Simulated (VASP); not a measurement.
Here is a VASP 6.6.1 calculation.

File INCAR:

```
PREC = Accurate ; ENCUT = 520
EDIFF = 1E-7 ; ISMEAR = 0
SIGMA = 0.1 ; LREAL = False
LASPH = True ; NELM = 100
ALGO = Fast ; ISIF = 2
LWAVE = False ; LCHARG = False
GGA = PS ; NBANDS = 26
```

KPOINTS

```
regular mesh
0
Gamma
  12 12 12
```

The input POSCAR:

```
CdHgTe2
1.0
    2.3473191856      1.3552253636      7.6523169226
   -2.3473191856      1.3552253636      7.6523169226
    0.0000000000     -2.7104507273      7.6523169225
Cd Hg Te
1 1 2
Direct
    0.9997156682      0.9997156682      0.9997156682
    0.4999959475      0.4999959475      0.4999959475
    0.1247752137      0.1247752137      0.1247752137
    0.6255131706      0.6255131706      0.6255131706
```

Potentials or basis: VASP PAW PBE potentials, release 64 (Cd, Hg, Te).

Launch:

```bash
$ cat potpaw_PBE.64/Cd/POTCAR potpaw_PBE.64/Hg/POTCAR potpaw_PBE.64/Te/POTCAR > POTCAR
$ mpirun -np 1 vasp_std > vasp.out
```

(1) Predict the largest force.

(2) Estimate the band gap on the k mesh.

(3) What does it give for the pressure?

Answers

(1) 0.027 eV/Å.

(2) none (metal or under the smearing width).

(3) -2.1 GPa.

Caveat: the PAW data sets were made with another functional, which shifts forces and pressure a little.

Run time: the PBEsol single point behind this (4 atoms in its input) took 13 min on one MPI rank of Intel Xeon Platinum 8559C (Emerald Rapids). The host was shared with other jobs, which can slow a run.
